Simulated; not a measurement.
Crystal: Ge2Mo.

```
CELL_PARAMETERS angstrom
-1.66010 1.66010 4.09319
1.66010 -1.66010 4.09319
1.66010 1.66010 -4.09319
ATOMIC_POSITIONS crystal
Mo 0.00000 0.00000 0.00000
Ge 0.33833 0.33833 0.00000
Ge 0.66167 0.66167 0.00000
```

The cell comes from a database or a generator and needn't be the stable form of this composition.

Base run:

| Item | Value |
| --- | --- |
| Program | unnamed code |
| Functional | PBEsol |
| Potentials or basis | built-in PAW |
| Cutoff | 420 eV |
| Density cutoff | 1680 eV |
| k mesh | 11 × 11 × 11 |
| Occupations | fermi-dirac, width 0.05 eV |
| Spin | no spin polarisation |
| Hubbard terms | Mo d U = 6 eV |

Its results: band gap on the k mesh none (metal or under the smearing width); pressure -2.3 GPa; largest force 0.335 eV/Å.

Q: After a change of settings the same cell gave: band gap on the k mesh none (metal or under the smearing width); pressure -2.9 GPa; largest force 0.184 eV/Å. Which change was it?
A. functional from PBEsol to LDA; hubbard terms from Mo d U = 6 eV to none; hubbard projectors from ortho-atomic (the default) to none
B. hubbard terms from Mo d U = 6 eV to Mo d U = 8 eV
C. hubbard terms from Mo d U = 6 eV to Mo d U = 4 eV

A: C.

Caveats: U without spin polarisation on a metal has little footing; the PAW data sets come from PBE, with cores solved anew for the run's functional, which leaves a small shift of forces and pressure; the U is typed as a test and isn't derived for this compound.

Not every run made on this cell is shown here.

Time and hardware: 12 timed runs behind this (inputs of 3 atoms) took 6.9 s to 1.8 min of wall time each (median 32 s), on 1 to 2 threads of various AMD EPYC, Arm Neoverse and Intel Xeon processors. Of these: PBEsol single point, 6.9 s on one thread; LDA band structure, 7.8 s on 2 threads; PBEsol band structure with spin-orbit coupling, 1.8 min on 2 threads. The times give a sense of scale, and aren't a controlled comparison. The hosts were shared, and the program was a development build.
